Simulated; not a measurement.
**Ta2O5: band structure with PBEsol**

Ta2O5:

```
Ta O
1.0
     3.84141    0.00000    0.00000
     0.00000    3.86272    0.00000
    -1.81894    0.00000    6.52896
Ta O
2 5
Direct
  0.35047 0.00000 0.20869
  0.64953 0.00000 0.79131
  0.50000 0.00000 0.50000
  0.81024 0.00000 0.12938
  0.18976 0.00000 0.87062
  0.33788 0.50000 0.20167
  0.66212 0.50000 0.79833
```

The cell comes from a database or a generator and needn't be the stable form of this composition.

```json
{
  "Program": "unnamed code",
  "Task": "band structure",
  "Functional": "PBEsol",
  "Potentials or basis": "built-in PAW",
  "Cutoff": "420 eV (not typed: the program's choice for these potentials)",
  "k mesh": "7 × 7 × 4",
  "Occupations": "fermi-dirac, width 0.05 eV",
  "Spin": "spin-orbit coupling, no magnetisation",
  "Path": "[[\"G\", \"Y\", \"H\", \"C\", \"E\", \"M1\", \"A\", \"X\", \"H1\"], [\"M\", \"D\", \"Z\"], [\"Y\", \"D\"]]",
  "Points for each segment of the path": "10"
}
```

| Property | Result |
| --- | --- |
| Pressure | -1.5 GPa |
| Largest force | 0.102 eV/Å |
| Band gap on the k mesh | 2.21 eV, indirect (least direct gap 2.80 eV) |
| Band gap along the path | 2.15 eV, indirect (least direct gap 2.80 eV) |

Forces in eV/Å, atoms in the order of the input:
```
Ta   0.028  0.000 -0.098
Ta  -0.028  0.000  0.098
O    0.000  0.000  0.000
O   -0.001  0.000 -0.002
O    0.001  0.000  0.002
O    0.013  0.000  0.015
O   -0.013  0.000 -0.015
```

Stress tensor (GPa, compression positive):
```
-1.43  0.00 -0.05
 0.00 -1.28  0.00
-0.05  0.00 -1.63
```

Levels at the corners of the path, in eV from the valence-band top:
| point | band 52 | band 53 | band 54 | band 55 | band 56 | band 57 | band 58 | band 59 | band 60 | band 61 |
| --- | --- | --- | --- | --- | --- | --- | --- | --- | --- | --- |
| Γ | -0.83 | -0.64 | -0.64 | -0.58 | -0.58 | 2.21 | 2.21 | 2.52 | 2.52 | 2.84 |
| Y | -0.88 | -0.81 | -0.81 | -0.76 | -0.76 | 2.15 | 2.15 | 2.65 | 2.65 | 2.75 |
| H | -1.11 | -0.94 | -0.94 | -0.78 | -0.78 | 2.43 | 2.43 | 3.24 | 3.24 | 4.00 |
| C | -1.07 | -0.94 | -0.94 | -0.76 | -0.76 | 2.47 | 2.47 | 3.10 | 3.10 | 3.88 |
| E | -0.71 | -0.12 | -0.12 | 0.00 | 0.00 | 3.15 | 3.15 | 4.99 | 4.99 | 5.54 |
| M1 | -0.63 | -0.12 | -0.12 | -0.05 | -0.05 | 3.28 | 3.28 | 4.86 | 4.86 | 5.53 |
| A | -0.61 | -0.12 | -0.12 | -0.03 | -0.03 | 3.20 | 3.20 | 4.94 | 4.94 | 5.56 |
| X | -1.15 | -0.95 | -0.95 | -0.77 | -0.77 | 2.45 | 2.45 | 3.16 | 3.16 | 4.01 |
| H1 | -1.11 | -0.94 | -0.94 | -0.78 | -0.78 | 2.43 | 2.43 | 3.24 | 3.24 | 4.00 |
| M | -0.63 | -0.12 | -0.12 | -0.05 | -0.05 | 3.28 | 3.28 | 4.86 | 4.86 | 5.53 |
| D | -1.79 | -1.35 | -1.35 | -0.33 | -0.33 | 4.09 | 4.09 | 5.33 | 5.33 | 5.59 |
| Z | -1.82 | -1.67 | -1.67 | -0.31 | -0.31 | 4.27 | 4.27 | 5.40 | 5.40 | 5.54 |
| Y | -0.88 | -0.81 | -0.81 | -0.76 | -0.76 | 2.15 | 2.15 | 2.65 | 2.65 | 2.75 |
| D | -1.79 | -1.35 | -1.35 | -0.33 | -0.33 | 4.09 | 4.09 | 5.33 | 5.33 | 5.59 |

It took 41 s on 4 threads of Intel(R) Xeon(R) 6975P-C (Granite Rapids) (shared host), peak memory 1.3 GiB.

Caveat: the k mesh misses the band edges, so the gap on the mesh is wider than the one along the path; the pressure holds a Pulay correction of +0.7 GPa for the finite cutoff; the PAW data sets come from PBE, with cores solved anew for the run's functional, which leaves a small shift of forces and pressure.
